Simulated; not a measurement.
Runs of the program on Ta. The structure is cubic, space group Im-3m (No. 229). Conventional cell: a = 3.303 Å, b = 3.303 Å, c = 3.303 Å, α = 90.00°, β = 90.00°, γ = 90.00°. Ta (site symmetry m-3m) has 8 Ta at 2.86 Å as nearest neighbours.

| task | level | cell | k mesh | smearing | gap on the mesh (eV) | pressure (GPa) | relaxed volume (Å³/atom) |
| --- | --- | --- | --- | --- | --- | --- | --- |
| relaxation of cell and atoms | BLYP+D4 | relaxed | 11 × 11 × 11 | fermi-dirac 0.05 eV | none | 0.0 | 18.33 |
| single point | PBE | as given | 11 × 11 × 11 | gaussian 0.027 eV | none | 2.1 | - |
| relaxation of cell and atoms | RPBE+D3(BJ) | relaxed | 11 × 11 × 11 | fermi-dirac 0.05 eV | none | 0.0 | 15.15 |
| single point | PBE | as given | 11 × 11 × 11 | gaussian 0.028 eV | none | 2.1 | - |
| relaxation of cell and atoms | RPBE+D4 | relaxed | 11 × 11 × 11 | fermi-dirac 0.05 eV | none | 0.0 | 18.15 |
| relaxation of cell and atoms | PBEsol+D4 | relaxed | 11 × 11 × 11 | fermi-dirac 0.05 eV | none | 0.0 | (a) |
| phonons | LDA | as given | 8 × 8 × 8 | fermi-dirac 0.05 eV | none | - | - |

Alike in all rows: potentials or basis built-in PAW; no spin polarisation; cutoff (eV) 420.

Estimate the missing entries.

(a) 17.49.

Caveats: the PAW data sets come from PBE, with cores solved anew for the run's functional, which leaves a small shift of forces and pressure (some runs); the plane-wave basis is chosen anew once the cell has moved, so the energies of steps on either side of that aren't comparable (some runs); pairwise dispersion overbinds metals, which lowers pressure and volume (some runs); the volume moved by over 15 % (some runs); the volume moved by -16 % from the deposited cell, more than functionals usually miss (some runs).

A k mesh can miss the band edges, and the runs leave out spin-orbit coupling on Ta.

A gap of «none» marks a metal or a gap under the smearing width.

Wall times: PBE single point (2 runs), 0.57 to 0.94 s each; LDA phonon run, 1.4 s; RPBE+D4 cell relaxation, 2.9 s; PBEsol+D4 cell relaxation, 3.7 s; RPBE+D3(BJ) cell relaxation, 3.9 s; BLYP+D4 cell relaxation, 4.3 s. They ran on 2 threads of Intel Xeon at 2.7 GHz. Launch command: `dft run input.yaml --threads 2 --pin off --max-ram 5632MiB --backend cpu --events-out ev --progress --plain --runs-dir out`. This isn't a like-for-like benchmark. The hosts were shared, so the times are rough. The program was a development build.
